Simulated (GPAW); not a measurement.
Zn2SeS:

```xyz
4
Lattice="3.9093 0.0000 0.0000 0.0000 3.9093 0.0000 0.0000 0.0000 5.5221" Properties=species:S:1:pos:R:3 pbc="T T T"
Se    0.0000    0.0000    2.7611
Zn    0.0000    1.9546    1.3084
Zn    1.9546    0.0000    4.2137
S     1.9546    1.9546    0.0000
```

The cell comes from a database or a generator and needn't be the stable form of this composition.

| Quantity | Value |
| --- | --- |
| Program | GPAW 26.7.0 |
| Task | relaxation of cell and atoms |
| Functional | PBEsol |
| Dispersion | D4 |
| Potentials or basis | PAW data sets generated in the run's folder for this functional |
| Cutoff | 600 eV |
| Basis | pw |
| k mesh | 5 × 5 × 4 |
| Occupations | fermi-dirac, width 0.05 eV |
| Spin | no spin polarisation |

At the start: pressure -2.5 GPa; volume 21.10 Å³/atom.

Q: How do energy, volume and symmetry change on relaxing?

A: Over 3 steps the energy falls by 5.7 meV/atom and the volume is 20.33 Å³/atom (-3.6 %); space group P-4m2 (No. 115, to 0.05 Å).

Step by step:
| step | energy change (eV) | largest force (eV/Å) | pressure (GPa) | volume (Å³) |
| --- | --- | --- | --- | --- |
| 1 | 0.0000 | 0.0028 | -2.48 | 84.39 |
| 2 | -0.0043 | 0.0042 | -2.26 | 84.10 |
| 3 | -0.0230 | 0.0166 | 0.11 | 81.32 |

Final structure:
```
CELL_PARAMETERS angstrom
3.86174 0.00000 0.00000
0.00000 3.86174 0.00000
0.00000 0.00000 5.45268
ATOMIC_POSITIONS crystal
Se 0.00000 0.00000 0.50000
Zn 0.00000 0.50000 0.23681
Zn 0.50000 0.00000 0.76319
S 0.50000 0.50000 0.00000
```

Caveat: the real-space grid changes only in steps as the cell moves.

The PBEsol+D4 cell relaxation behind this (4 atoms in its input) needed 73 s on one thread of Intel Xeon Platinum 8488C (Sapphire Rapids). The host was shared with other jobs.
